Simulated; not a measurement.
**WBr4 (C2/m): one cell, many starting occupations (series 2)**

DFT+U has many self-consistent solutions. How far apart do the states of WBr4 (C2/m) lie when only the starting occupations change? Cell and atoms stay fixed.

Method: DFT LDA+U (U_eff = 1 eV on W d), plane waves, PAW, no spin–orbit coupling unless a run says so.

## Step 1: The starting structure

Symmetry: C2/m, No. 12, monoclinic system. The conventional cell has a = 12.638 Å, b = 6.927 Å, c = 8.742 Å, α = 90.00°, β = 130.67°, γ = 90.00°. Around Br (site symmetry 1) lie 1 W at 2.46 Å. Around Br (site symmetry m) lie 2 W at 2.50 Å. Br (site symmetry m) has 2 W at 2.67 Å in its first shell of neighbours. Around W (site symmetry 2) lie 6 Br at 2.46 to 2.67 Å.

As a file:

```cif
data_structure
_symmetry_space_group_name_H-M 'C2/m'
_symmetry_Int_Tables_number 12
_cell_length_a 12.6383
_cell_length_b 6.9266
_cell_length_c 8.7417
_cell_angle_alpha 90.000
_cell_angle_beta 130.673
_cell_angle_gamma 90.000
_cell_volume 580.40
loop_
_atom_site_label
_atom_site_type_symbol
_atom_site_symmetry_multiplicity
_atom_site_Wyckoff_symbol
_atom_site_fract_x
_atom_site_fract_y
_atom_site_fract_z
_atom_site_occupancy
Br1 Br 8 j 0.97648 0.74240 0.69916 1
Br2 Br 4 i 0.28704 0.00000 0.82020 1
Br3 Br 4 i 0.68042 0.50000 0.15252 1
W1 W 4 g 0.00000 0.70694 0.00000 1
```

Magnetic order typed: opposed in the cell.

The runs: random orbitals: single harmonics, second filling; random orbitals: fully mixed, first filling; random orbitals: single harmonics, first filling; random orbitals: fully mixed, one electron fewer; random orbitals: drawn by pairs, second filling.

An earlier series on this cell reached its lowest free state from «random orbitals: fully mixed, first filling», perhaps among other starts (it ended with site moments under 0.05 μB).

## Step 2: Random orbitals: single harmonics, second filling

File input.yaml:

```yaml
crystal:
  lattice:
    - [6.31916689, -3.46331728, 0.0]
    - [6.31916689, 3.46331728, 0.0]
    - [-5.69730454, 0.0, 6.63003401]
  atoms:
    - { symbol: Br, position: [0.23408789, 0.71887811, 0.69916282] }
    - { symbol: Br, position: [0.28112189, 0.76591211, 0.30083718] }
    - { symbol: Br, position: [0.76591211, 0.28112189, 0.30083718] }
    - { symbol: Br, position: [0.71887811, 0.23408789, 0.69916282] }
    - { symbol: Br, position: [0.28703951, 0.28703951, 0.82020108] }
    - { symbol: Br, position: [0.71296049, 0.71296049, 0.17979892] }
    - { symbol: Br, position: [0.18041924, 0.18041924, 0.15252257] }
    - { symbol: Br, position: [0.81958076, 0.81958076, 0.84747743] }
    - { symbol: W, position: [0.29306082, 0.70693918, 0.0], spin: 0.3 }
    - { symbol: W, position: [0.70693918, 0.29306082, 0.0], spin: -0.3 }
basis:
  ecutwfc: 420
  ecutrho_ratio: 4
kpoints:
  mp_grid: { grid: [4, 4, 3] }
hamiltonian:
  xc: lda
  hubbard:
    sites:
      - { site: 8, l: d, u_eff: 1.0, starting_ns: [{ spin: up, occupation_matrix: s8up }, { spin: down, occupation_matrix: s8down }] }
      - { site: 9, l: d, u_eff: 1.0, starting_ns: [{ spin: up, occupation_matrix: s9up }, { spin: down, occupation_matrix: s9down }] }
    occupation_matrices:
      s8up:
        matrix:
          - [0.02, 0.0, 0.0, 0.0, 0.0]
          - [0.0, 0.97, 0.0, 0.0, 0.0]
          - [0.0, 0.0, 0.02, 0.0, 0.0]
          - [0.0, 0.0, 0.0, 0.02, 0.0]
          - [0.0, 0.0, 0.0, 0.0, 0.02]
      s8down:
        matrix:
          - [0.02, 0.0, 0.0, 0.0, 0.0]
          - [0.0, 0.02, 0.0, 0.0, 0.0]
          - [0.0, 0.0, 0.02, 0.0, 0.0]
          - [0.0, 0.0, 0.0, 0.02, 0.0]
          - [0.0, 0.0, 0.0, 0.0, 0.97]
      s9up:
        matrix:
          - [0.97, 0.0, 0.0, 0.0, 0.0]
          - [0.0, 0.02, 0.0, 0.0, 0.0]
          - [0.0, 0.0, 0.02, 0.0, 0.0]
          - [0.0, 0.0, 0.0, 0.02, 0.0]
          - [0.0, 0.0, 0.0, 0.0, 0.02]
      s9down:
        matrix:
          - [0.02, 0.0, 0.0, 0.0, 0.0]
          - [0.0, 0.97, 0.0, 0.0, 0.0]
          - [0.0, 0.0, 0.02, 0.0, 0.0]
          - [0.0, 0.0, 0.0, 0.02, 0.0]
          - [0.0, 0.0, 0.0, 0.0, 0.02]
    ns_hold: { iters: 12 }
scf:
  occupations: { method: gaussian, width: 0.05 }
  lower_state_search: "off"
  max_iter: 150
output:
  forces: true
  stress: true
  eigenvalues: true
  populations: true
  hubbard: { sites: [{ site: 8, l: d }, { site: 9, l: d }] }
magnetization:
  spin_polarized: true
```

The typed matrices put 0.97 on the chosen orbitals and 0.02 on the others, and are held for 12 cycles.

Launch:

```sh
> dft run input.yaml --threads 8 --pin off --max-ram 12288MiB --backend cpu --events-out ev --progress --plain --runs-dir out
```

Output, shortened:

```text
Warning: crystal.symmetry: narrowed to the stabiliser of the occupation matrices — unitary ops 2 → 2, anti-unitary 2 → 0; lowered by the specified shells (site 8, l: d), (site 9, l: d); largest admitted image defect 1.3e-15, smallest excluded 9.5e-1 — at a splitting's scale: the group the [...]
Warning: RAYON_NUM_THREADS=8 ignored (pool sized by the plan → 8); use --threads N
Br: projections on atomic orbitals take those of the free atom [Ar 3d10] 4s2 4p5, of charge +0.00 (hamiltonian.pseudopotentials.projection_atoms); the dataset's partial waves leave at most 2.8e-6 of an orbital's norm unspanned inside its sphere
W: projections on atomic orbitals take those of the free atom [Kr 4d10 4f14] 5s2 5p6 5d4 6s2, of charge +0.00 (hamiltonian.pseudopotentials.projection_atoms); the dataset's partial waves leave at most 6.5e-5 of an orbital's norm unspanned inside its sphere
[...]
Pseudopotentials: kind: paw
Pseudopotential: Br, paw, valence charge 7, recommended cutoff 420 eV (normal), Br.paw
Pseudopotential: W, paw, valence charge 14, recommended cutoff 420 eV (normal), W.paw
Functional definition: SPW92
[...]
Crystal: 10 atoms, lattice volume = 290.200 Å³
Basis set: ecut = 420 eV, 5681 PW (Γ)
Bands: 53, of which v1, the nominal top of the filled ones, is band 42 counted from 1 (41 counted from 0)
Symmetry: 2 space group operations
Space group: C2 (ITA 5), of the structure as read, at distance tolerance 6.6e-5 Å
Magnetic group: BNS 12.61 (UNI 68), of the structure as read, at distance tolerance 6.6e-5 Å
k-points: 17 of 48 (time reversal used)
[...]
Starting moments: Σ|m| = 0.6 μB on 2 of 10 sites
Starting magnetic order: antiferromagnet; an inversion exchanges its spin sublattices: spin-degenerate at every k-point
[...]
WARN: the starting moments were not kept: the SCF closed with an absolute magnetisation of 1.8e-5 μB, where they sum to 0.6 μB in size (2 sites). That is at most 0.1 of that sum. Measured as dr2_m measures the in/out step, that magnetisation stands 4.2e-11 eV from none, at or under the [...]
WARN: hamiltonian.hubbard: on 4 of 4 specified blocks the occupation matrix of this SCF's result fails the test of the specified filling. At site 8 ↑ (sites count from 0 in the list of atoms of the cell that this SCF solves) the least filled combination of the orbitals specified full has [...]
       -2.848558       0.000000       0.504397
        0.000000      -5.167595      -0.000000
        0.504397      -0.000000      -3.230944
  P = ⅓ Tr σ = -3.7490 GPa (-37.490 kbar)
--- Band table (eV; the first three rows and the last of 34) ---
[...]
Occupation matrices written to <dir>
--- Löwdin populations: 10 sites ---
  site symbol       q [e]    m [muB]
     0     Br      7.1561     0.0000
     1     Br      7.1561     0.0000
     2     Br      7.1561    -0.0000
     3     Br      7.1561    -0.0000
     4     Br      6.9095     0.0000
     5     Br      6.9095     0.0000
     6     Br      7.1321     0.0000
     7     Br      7.1321     0.0000
     8      W     13.4132     0.0000
     9      W     13.4132    -0.0000
  spilling = 0.005548 (of n_electrons = 84.000000)
--- Occupation matrices: 2 shells (run DFT+U table (all-electron-ortho-atomic); ε = 4.64e-4) ---
  W8 d_5D: site group C2 (2)
  W8 d_5D up     Tr n = 2.3643  λ = 0.340 0.372 0.425 0.602 0.625  [z2 0.68 A(1.00) | xy 0.66 B(1.00) | xz 0.71 A(1.00) | x2-y2 0.71 A(1.00) | yz 0.66 B(1.00)]
  W8 d_5D dn     Tr n = 2.3643  λ = 0.340 0.372 0.425 0.602 0.625  [z2 0.68 A(1.00) | xy 0.66 B(1.00) | xz 0.71 A(1.00) | x2-y2 0.71 A(1.00) | yz 0.66 B(1.00)]
  specified occupation → W8 d_5D up: matrix, ‖Δ‖_F = 1.0854, Tr Δ = -1.3143, displaced = 1.1816, d_λ = 0.9207; orbital distance = 1.4142
  specified occupation → W8 d_5D dn: matrix, ‖Δ‖_F = 1.0800, Tr Δ = -1.3143, displaced = 1.1833, d_λ = 0.9207; orbital distance = 1.1507
  W9 d_5D: site group C2 (2)
  W9 d_5D up     Tr n = 2.3643  λ = 0.340 0.372 0.425 0.602 0.625  [z2 0.68 A(1.00) | xy 0.66 B(1.00) | xz 0.71 A(1.00) | x2-y2 0.71 A(1.00) | yz 0.66 B(1.00)]
  W9 d_5D dn     Tr n = 2.3643  λ = 0.340 0.372 0.425 0.602 0.625  [z2 0.68 A(1.00) | xy 0.66 B(1.00) | xz 0.71 A(1.00) | x2-y2 0.71 A(1.00) | yz 0.66 B(1.00)]
  specified occupation → W9 d_5D up: matrix, ‖Δ‖_F = 1.1425, Tr Δ = -1.3143, displaced = 1.2484, d_λ = 0.9207; orbital distance = 1.4142
  specified occupation → W9 d_5D dn: matrix, ‖Δ‖_F = 1.0854, Tr Δ = -1.3143, displaced = 1.1816, d_λ = 0.9207; orbital distance = 1.4142
  Tr n, λ and their labels are of the run-group-symmetrised matrices; stabiliser: 8 of 8 elements of G0×{1,Θ} (closed), max defect 9.4e-6 at τ = 9.8e-5
```

Run time: 39 s. Hardware: 8 threads of Arm Neoverse N1, shared host; peak memory 1.2 GiB.

Result: a gap on the mesh of 0.08 eV, pressure -3.7 GPa, no moment over 0.05 μB in any sphere, largest force component 0.65 eV/Å, 2 symmetry operations imposed. The program reports that the typed filling wasn't kept.

The shells' filling, with natural orbitals sorted by occupation:

```tsv
shell	channel	electrons	over 0.8	0.2 to 0.8	under 0.2
W 5d (atom 9)	up	2.36	0	5	0
W 5d (atom 9)	down	2.36	0	5	0
```

## Step 3: Random orbitals: fully mixed, first filling

Changes to input.yaml since step 2:

```diff
@@ -14,4 +14,4 @@
     - { symbol: Br, position: [0.81958076, 0.81958076, 0.84747743] }
-    - { symbol: W, position: [0.29306082, 0.70693918, 0.0], spin: 0.3 }
-    - { symbol: W, position: [0.70693918, 0.29306082, 0.0], spin: -0.3 }
+    - { symbol: W, position: [0.29306082, 0.70693918, 0.0], spin: 2.0 }
+    - { symbol: W, position: [0.70693918, 0.29306082, 0.0], spin: -2.0 }
 basis:
@@ -30,7 +30,7 @@
         matrix:
-          - [0.02, 0.0, 0.0, 0.0, 0.0]
-          - [0.0, 0.97, 0.0, 0.0, 0.0]
-          - [0.0, 0.0, 0.02, 0.0, 0.0]
-          - [0.0, 0.0, 0.0, 0.02, 0.0]
-          - [0.0, 0.0, 0.0, 0.0, 0.02]
+          - [0.84095, 0.15703, -0.12514, 0.14952, -0.20801]
+          - [0.15703, 0.20713, -0.29261, -0.12407, 0.13069]
+          - [-0.12514, -0.29261, 0.49859, 0.23832, -0.25987]
+          - [0.14952, -0.12407, 0.23832, 0.19561, -0.20357]
+          - [-0.20801, 0.13069, -0.25987, -0.20357, 0.25772]
       s8down:
@@ -41,6 +41,6 @@
           - [0.0, 0.0, 0.0, 0.02, 0.0]
-          - [0.0, 0.0, 0.0, 0.0, 0.97]
+          - [0.0, 0.0, 0.0, 0.0, 0.02]
       s9up:
         matrix:
-          - [0.97, 0.0, 0.0, 0.0, 0.0]
+          - [0.02, 0.0, 0.0, 0.0, 0.0]
           - [0.0, 0.02, 0.0, 0.0, 0.0]
@@ -51,8 +51,8 @@
         matrix:
-          - [0.02, 0.0, 0.0, 0.0, 0.0]
-          - [0.0, 0.97, 0.0, 0.0, 0.0]
-          - [0.0, 0.0, 0.02, 0.0, 0.0]
-          - [0.0, 0.0, 0.0, 0.02, 0.0]
-          - [0.0, 0.0, 0.0, 0.0, 0.02]
-    ns_hold: { iters: 12 }
+          - [0.38245, 0.00534, 0.05506, -0.15638, -0.43063]
+          - [0.00534, 0.05898, -0.10658, 0.13831, -0.07066]
+          - [0.05506, -0.10658, 0.32486, -0.41196, 0.11214]
+          - [-0.15638, 0.13831, -0.41196, 0.59575, -0.04667]
+          - [-0.43063, -0.07066, 0.11214, -0.04667, 0.63796]
+    ns_hold: until_converged
 scf:
```

The typed matrices are held until the SCF converges, then released.

Launch:

```sh
> dft run input.yaml --threads 8 --pin off --max-ram 12288MiB --backend cpu --events-out ev --progress --plain --runs-dir out
```

Output, shortened:

```text
Warning: crystal.symmetry: narrowed to the stabiliser of the occupation matrices — unitary ops 2 → 1, anti-unitary 2 → 0; lowered by the specified shells (site 8, l: d), (site 9, l: d); largest admitted image defect 2.2e-16, smallest excluded 6.4e-1 — at a splitting's scale: the group the [...]
Warning: RAYON_NUM_THREADS=8 ignored (pool sized by the plan → 8); use --threads N
Br: projections on atomic orbitals take those of the free atom [Ar 3d10] 4s2 4p5, of charge +0.00 (hamiltonian.pseudopotentials.projection_atoms); the dataset's partial waves leave at most 2.8e-6 of an orbital's norm unspanned inside its sphere
W: projections on atomic orbitals take those of the free atom [Kr 4d10 4f14] 5s2 5p6 5d4 6s2, of charge +0.00 (hamiltonian.pseudopotentials.projection_atoms); the dataset's partial waves leave at most 6.5e-5 of an orbital's norm unspanned inside its sphere
[...]
[... 4 set-up lines as earlier in the session ...]
[...]
Crystal: 10 atoms, lattice volume = 290.200 Å³
[...]
WARN: hamiltonian.hubbard: on 4 of 4 specified blocks the occupation matrix of this SCF's result fails the test of the specified filling. At site 8 ↑ (sites count from 0 in the list of atoms of the cell that this SCF solves) the least filled combination of the orbitals specified full has [...]
  W8 d_5D: site group C2 (2)
  W8 d_5D up     Tr n = 2.3641  λ = 0.338 0.372 0.425 0.602 0.627  [z2 0.67 A(0.98) | xy 0.66 B(1.00) | xz 0.71 A(1.00) | x2-y2 0.71 A(1.00) | yz 0.65 B(0.98)]
  W8 d_5D dn     Tr n = 2.3641  λ = 0.338 0.372 0.425 0.602 0.627  [z2 0.67 A(0.98) | xy 0.66 B(1.00) | xz 0.71 A(1.00) | x2-y2 0.71 A(1.00) | yz 0.65 B(0.98)]
  specified occupation → W8 d_5D up: matrix, ‖Δ‖_F = 1.1273, Tr Δ = -0.3641, displaced = 1.2466, d_λ = 0.8013; orbital distance = 1.6766
  specified occupation → W8 d_5D dn: matrix, ‖Δ‖_F = 1.0471, Tr Δ = -2.2641, displaced = 1.1321, d_λ = 1.0471; orbital distance = 0.0000
  W9 d_5D: site group C2 (2)
  W9 d_5D up     Tr n = 2.3641  λ = 0.338 0.372 0.425 0.602 0.627  [z2 0.67 A(0.98) | xy 0.66 B(1.00) | xz 0.71 A(1.00) | x2-y2 0.71 A(1.00) | yz 0.65 B(0.98)]
  W9 d_5D dn     Tr n = 2.3641  λ = 0.338 0.372 0.425 0.602 0.627  [z2 0.67 A(0.98) | xy 0.66 B(1.00) | xz 0.71 A(1.00) | x2-y2 0.71 A(1.00) | yz 0.65 B(0.98)]
  specified occupation → W9 d_5D up: matrix, ‖Δ‖_F = 1.0471, Tr Δ = -2.2641, displaced = 1.1321, d_λ = 1.0471; orbital distance = 0.0000
  specified occupation → W9 d_5D dn: matrix, ‖Δ‖_F = 1.0910, Tr Δ = -0.3641, displaced = 1.1922, d_λ = 0.8013; orbital distance = 1.5273
  Tr n, λ and their labels are of the run-group-symmetrised matrices; stabiliser: 4 of 8 elements of G0×{1,Θ} (closed), max defect 2.2e-5 at τ = 1.4e-4
```

Wall time 2 min (8 threads of Arm Neoverse N1, shared host); peak memory 1.4 GiB.

It ends with a gap on the mesh of 0.10 eV, pressure -3.7 GPa, no moment over 0.05 μB in any sphere, largest force component 0.64 eV/Å, 1 symmetry operation imposed. The program reports that the typed filling wasn't kept.

The shells' filling, with natural orbitals sorted by occupation:

```tsv
shell	channel	electrons	over 0.8	0.2 to 0.8	under 0.2
W 5d (atom 9)	up	2.36	0	5	0
W 5d (atom 9)	down	2.36	0	5	0
```

## Step 4: Random orbitals: single harmonics, first filling

Changes to input.yaml since step 3:

```diff
@@ -30,7 +30,7 @@
         matrix:
-          - [0.84095, 0.15703, -0.12514, 0.14952, -0.20801]
-          - [0.15703, 0.20713, -0.29261, -0.12407, 0.13069]
-          - [-0.12514, -0.29261, 0.49859, 0.23832, -0.25987]
-          - [0.14952, -0.12407, 0.23832, 0.19561, -0.20357]
-          - [-0.20801, 0.13069, -0.25987, -0.20357, 0.25772]
+          - [0.97, 0.0, 0.0, 0.0, 0.0]
+          - [0.0, 0.97, 0.0, 0.0, 0.0]
+          - [0.0, 0.0, 0.02, 0.0, 0.0]
+          - [0.0, 0.0, 0.0, 0.02, 0.0]
+          - [0.0, 0.0, 0.0, 0.0, 0.02]
       s8down:
@@ -51,8 +51,8 @@
         matrix:
-          - [0.38245, 0.00534, 0.05506, -0.15638, -0.43063]
-          - [0.00534, 0.05898, -0.10658, 0.13831, -0.07066]
-          - [0.05506, -0.10658, 0.32486, -0.41196, 0.11214]
-          - [-0.15638, 0.13831, -0.41196, 0.59575, -0.04667]
-          - [-0.43063, -0.07066, 0.11214, -0.04667, 0.63796]
-    ns_hold: until_converged
+          - [0.02, 0.0, 0.0, 0.0, 0.0]
+          - [0.0, 0.02, 0.0, 0.0, 0.0]
+          - [0.0, 0.0, 0.97, 0.0, 0.0]
+          - [0.0, 0.0, 0.0, 0.97, 0.0]
+          - [0.0, 0.0, 0.0, 0.0, 0.02]
+    ns_hold: { iters: 12 }
 scf:
```

The typed matrices put 0.97 on the chosen orbitals and 0.02 on the others, and are held for 12 cycles.

Launch:

```sh
> dft run input.yaml --threads 8 --pin off --max-ram 12288MiB --backend cpu --events-out ev --progress --plain --runs-dir out
```

Output, shortened:

```text
Warning: crystal.symmetry: narrowed to the stabiliser of the occupation matrices — unitary ops 2 → 2, anti-unitary 2 → 0; lowered by the specified shells (site 8, l: d), (site 9, l: d); largest admitted image defect 1.3e-15, smallest excluded 9.5e-1 — at a splitting's scale: the group the [...]
Warning: RAYON_NUM_THREADS=8 ignored (pool sized by the plan → 8); use --threads N
Br: projections on atomic orbitals take those of the free atom [Ar 3d10] 4s2 4p5, of charge +0.00 (hamiltonian.pseudopotentials.projection_atoms); the dataset's partial waves leave at most 2.8e-6 of an orbital's norm unspanned inside its sphere
W: projections on atomic orbitals take those of the free atom [Kr 4d10 4f14] 5s2 5p6 5d4 6s2, of charge +0.00 (hamiltonian.pseudopotentials.projection_atoms); the dataset's partial waves leave at most 6.5e-5 of an orbital's norm unspanned inside its sphere
[...]
[... 4 set-up lines as earlier in the session ...]
[...]
Crystal: 10 atoms, lattice volume = 290.200 Å³
Basis set: ecut = 420 eV, 5681 PW (Γ)
Bands: 54, of which v1, the nominal top of the filled ones, is band 42 counted from 1 (41 counted from 0)
[...]
WARN: the starting moments were not kept: the SCF closed with an absolute magnetisation of 1.6e-5 μB, where they sum to 4 μB in size (2 sites). That is at most 0.1 of that sum. Measured as dr2_m measures the in/out step, that magnetisation stands 3.2e-11 eV from none, at or under the [...]
WARN: hamiltonian.hubbard: on 4 of 4 specified blocks the occupation matrix of this SCF's result fails the test of the specified filling. At site 8 ↑ (sites count from 0 in the list of atoms of the cell that this SCF solves) the least filled combination of the orbitals specified full has [...]
     8      W     13.4132     0.0000
     9      W     13.4132    -0.0000
  spilling = 0.005548 (of n_electrons = 84.000000)
--- Occupation matrices: 2 shells (run DFT+U table (all-electron-ortho-atomic); ε = 1.06e-3) ---
  W8 d_5D: site group C2 (2)
  W8 d_5D up     Tr n = 2.3643  λ = 0.340 0.372 0.425 0.602 0.625  [z2 0.68 A(1.00) | xy 0.66 B(1.00) | xz 0.71 A(1.00) | x2-y2 0.71 A(1.00) | yz 0.66 B(1.00)]
  W8 d_5D dn     Tr n = 2.3643  λ = 0.340 0.372 0.425 0.602 0.625  [z2 0.68 A(1.00) | xy 0.66 B(1.00) | xz 0.71 A(1.00) | x2-y2 0.71 A(1.00) | yz 0.66 B(1.00)]
  specified occupation → W8 d_5D up: matrix, ‖Δ‖_F = 1.1782, Tr Δ = -0.3643, displaced = 1.2978, d_λ = 0.8030; orbital distance = 1.8475
  specified occupation → W8 d_5D dn: matrix, ‖Δ‖_F = 1.0466, Tr Δ = -2.2643, displaced = 1.1322, d_λ = 1.0466; orbital distance = 0.0000
  W9 d_5D: site group C2 (2)
  W9 d_5D up     Tr n = 2.3643  λ = 0.340 0.372 0.425 0.602 0.625  [z2 0.68 A(1.00) | xy 0.66 B(1.00) | xz 0.71 A(1.00) | x2-y2 0.71 A(1.00) | yz 0.66 B(1.00)]
  W9 d_5D dn     Tr n = 2.3643  λ = 0.340 0.372 0.425 0.602 0.625  [z2 0.68 A(1.00) | xy 0.66 B(1.00) | xz 0.71 A(1.00) | x2-y2 0.71 A(1.00) | yz 0.66 B(1.00)]
  specified occupation → W9 d_5D up: matrix, ‖Δ‖_F = 1.0466, Tr Δ = -2.2643, displaced = 1.1322, d_λ = 1.0466; orbital distance = 0.0000
  specified occupation → W9 d_5D dn: matrix, ‖Δ‖_F = 0.9706, Tr Δ = -0.3643, displaced = 1.0823, d_λ = 0.8030; orbital distance = 1.1237
  Tr n, λ and their labels are of the run-group-symmetrised matrices; stabiliser: 8 of 8 elements of G0×{1,Θ} (closed), max defect 9.3e-6 at τ = 2.2e-4
```

Wall time 43 s (8 threads of Arm Neoverse N1, shared host); peak memory 1.2 GiB.

End state: a gap on the mesh of 0.08 eV, pressure -3.7 GPa, no moment over 0.05 μB in any sphere, largest force component 0.65 eV/Å, 2 symmetry operations imposed. The program reports that the typed filling wasn't kept.

The shells' filling, with natural orbitals sorted by occupation:

```tsv
shell	channel	electrons	over 0.8	0.2 to 0.8	under 0.2
W 5d (atom 9)	up	2.36	0	5	0
W 5d (atom 9)	down	2.36	0	5	0
```

[end of part 1 of 2]
